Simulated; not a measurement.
# Which functional gives which lattice for ThNi$_{2}$B$_{2}$C?

Starting cell:

Space group I4/mmm (No. 139). a = 3.705 Å, b = 3.705 Å, c = 10.104 Å, α = 90.00°, β = 90.00°, γ = 90.00°
```csv
atom,site,symmetry,x,y,z
B,4e,4mm,0.0000,0.0000,0.1491
C,2a,4/mmm,0.0000,0.0000,0.0000
Ni,4d,-4m2,0.0000,0.5000,0.2500
Th,2b,4/mmm,0.5000,0.5000,0.0000
```

Plane waves and PAW, scalar-relativistic (no spin–orbit coupling), 10×10×10 k-mesh. Spin-polarised, with starting moments of only 0.05 μB, left from an earlier run whose moments had collapsed. In the setting of the table the starting cell (space group I4/mmm) has 5.691 × 5.691 × 5.691 Å, angles 142.0 / 142.0 / 54.8°. Each functional was followed to zero pressure with shape and atoms relaxed, then fitted over four more volumes from -2 to +6 % of it.

Q: What cell, stiffness and gap does each give?

A: 
| functional | V0 (Å³/atom) | cell | B0 (GPa) | B′ from the pressures | gap on the mesh | largest moment in an atom's sphere (μB) | cutoff (eV) |
| --- | --- | --- | --- | --- | --- | --- | --- |
| r2SCAN + rVV10 | 11.36 | 5.651 × 5.651 × 5.651 Å, angles 141.9 / 141.9 / 54.9° | 202 | 4.5 | zero (metallic on this mesh) | none | 500 |
| BLYP + D3(BJ) | 11.35 | 5.620 × 5.620 × 5.620 Å, angles 141.6 / 141.6 / 55.5° | 192 | 4.3 | zero (metallic on this mesh) | none | 420 |

All end without moments, so cell, stiffness and gap are those of the non-magnetic state; with so small a start a magnetic state isn't ruled out. Pairwise dispersion terms leave out the screening by a metal's electrons, and so tend to pull metals in too far. Of 3 runs of this kind 1 is left out: 1 is in doubt (a loose fit, a gap or moment that comes and goes along the fit, no cell at zero pressure, a state that may not be the lowest or a known fault).

Caveats: pairwise dispersion coefficients are little tested past Rn (BLYP + D3(BJ)); the starting cell was relaxed in this study with PBE, without a dispersion term; the structure was taken from the Materials Project database, whose cells are computed, and wasn't matched to a measured crystal.

Points behind the fit for BLYP + D3(BJ):

| V (Å³/atom) | E − Emin (meV/atom) | P (GPa) |
| --- | --- | --- |
| 11.123 | 2.78 | 4.06 |
| 11.350 | 0.00 | 0.00 |
| 11.577 | 2.64 | -3.66 |
| 11.804 | 10.21 | -6.97 |
| 12.031 | 22.23 | -9.91 |

Time and hardware: 13 of the runs behind this (inputs of 6 atoms) needed 36 s to 2.3 min of wall time each (median 43 s), on 8 threads of Arm Neoverse V1. For example: PBE fixed-volume relaxation, 41 s. Launch command: `dft run input.yaml --threads 8 --pin off --max-ram 12288MiB --backend cpu --events-out ev --progress --plain --runs-dir out`. The hosts were shared with other jobs. The program was a development build.
